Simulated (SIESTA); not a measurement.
Crystal: CaTiF6.

```
Ca Ti F
1.0
     2.88550    1.66594    4.71200
    -2.88550    1.66594    4.71200
     0.00000   -3.33189    4.71200
Ca Ti F
1 1 6
Direct
  0.60527 0.56691 0.48924
  0.99599 0.07417 0.92609
  0.20076 0.68265 0.20573
  0.14871 0.25853 0.83804
  0.78981 0.17381 0.21756
  0.83503 0.31322 0.71586
  0.18626 0.68289 0.83472
  0.73817 0.74782 0.27276
```

Base run:

- Program: SIESTA 5.4.2
- Functional: LDA
- Potentials or basis: PseudoDojo 0.4 standard (LDA files)
- Basis: DZP (energy shift 0.003 Ry; two zetas on semicore shells; d shell added on Ca)
- Grid cutoff: 800 Ry
- Energy shift: 0.003 Ry
- k mesh: 4 × 4 × 4
- Occupations: fermi-dirac, width 0.05 eV
- Spin: no spin polarisation

Its results: band gap on the k mesh 2.46 eV, indirect (least direct gap 2.46 eV); pressure 47.4 GPa; largest force 46.215 eV/Å.

The run is repeated on the same cell with these changes: functional from LDA to PBEsol; potentials or basis from PseudoDojo 0.4 standard (LDA files) to PseudoDojo 0.4 standard (PBEsol files). What comes out?

Band gap on the k mesh 2.49 eV, indirect (least direct gap 2.49 eV); pressure 50.6 GPa; largest force 46.511 eV/Å.

Caveats: the pressure on the cell as given is tens of GPa; the basis of atomic orbitals isn't converged, which shifts pressures, moduli and gaps; forces of over 1 eV/Å show positions far from the minimum, so gaps and moduli don't describe the material at rest.

A k mesh can miss the band edges.

Wall-clock times with 8 atoms in the input: PBEsol single point, 2.7 min; LDA single point, 3 min. They ran on one thread of AMD EPYC 7R43 (Zen 3). The times give a sense of scale, and aren't a controlled comparison. The hosts were shared, so the times are rough.
